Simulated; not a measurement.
# A series in volume scale on MgPd

Periodic Kohn-Sham DFT of a crystal at fixed atoms, scaled to volume_scale times the given cell; pressure positive in compression, energy less spherical unpolarised free atoms, largest_vzz the field gradient of largest size among the nuclei. The results are calculated, by an electronic-structure code.

The cell before it is scaled or strained (space group Pm-3m, No. 221):
```
MgPd
1.0
      3.1600     0.0000     0.0000
      0.0000     3.1600     0.0000
      0.0000     0.0000     3.1600
Mg Pd
1 1
Direct
  0.00000 0.00000 0.00000
  0.50000 0.50000 0.50000
```

Settings of every row: method all-electron LAPW; functional PBE; relativity scalar; k mesh 12x12x12; filling fermi-dirac; smearing width 0.03 eV; basis error target 1 meV/atom; nucleus gaussian.

Atom start moment: 0 on all atoms.

```
row  volume scale  V (Å³/atom)  energy less free atoms (eV/atom)  pressure (GPa)
  1          0.95       14.988                           -3.3029           8.421
  2         0.975       15.383                           -3.3195           5.191
  3             1       15.777                                 ?               ?
  4         1.025       16.172                           -3.3315          -0.082
  5          1.05       16.566                           -3.3286          -2.223
```

Question: what energy less free atoms and pressure should row 3 give?

Worked fit of energy less free atoms. Take u = (V_r/V)^(2/3) − 1 with V_r = 15.777 Å³ an atom, which is twice the finite (Eulerian) strain; such expansions in the strain, on which the Birch-Murnaghan equation of state is built, carry the rest volume and the bulk modulus. The shown rows have u = 0.03479, 0.017, -0.01635, -0.03201. Least squares give energy less free atoms = −3.32872 + 0.3535 × u + 11.169 × u² eV/atom; a straight line predicts inner rows, each left out in turn, worse (root mean square 0.0072 against 3.8e-05 eV/atom). All shown rows lie on it to the printed digit. Its lowest point lies at u = -0.0158, or V = 16.16 Å³ an atom, and the curvature there gives the bulk modulus at fixed shape and fractions, B = (4/9)(1 + u)² E″(u)/V = 95.3 GPa. The withheld row has u = 0, so the fit gives −3.32872 + 0.3535 × (0) + 11.169 × (0)² = -3.3287 eV/atom.

The calculation gave -3.3287 eV/atom. The fit meets it to the printed digit.

Worked fit of pressure. Take u = (V_r/V)^(2/3) − 1 with V_r = 15.777 Å³ an atom, which is twice the finite (Eulerian) strain; such expansions in the strain, on which the Birch-Murnaghan equation of state is built, carry the rest volume and the bulk modulus. The shown rows have u = 0.03479, 0.017, -0.01635, -0.03201. Least squares give pressure = 2.3782 + 158.039 × u + 448.57 × u² GPa; a straight line predicts inner rows, each left out in turn, worse (root mean square 0.29 against 0.0092 GPa). The rows lie off it by 0.002, -0.003, 0.004, -0.002. The pressure vanishes at u = -0.0158, or V = 16.16 Å³ an atom, and there the bulk modulus at fixed shape and fractions is B = −V dP/dV = (2/3)(1 + u) dP/du = 94.4 GPa. The withheld row has u = 0, so the fit gives 2.3782 + 158.039 × (0) + 448.57 × (0)² = 2.378 GPa.

The calculation gave 2.375 GPa. The fit lies 0.003 GPa (0.028 % of the column's range) above it; its largest miss of a shown row is 0.004 GPa.

Cost: 5 timed runs behind this (inputs of 2 atoms) needed 11 to 14 s of wall time each (median 11 s), on one thread (processor not recorded). The program was a development build.
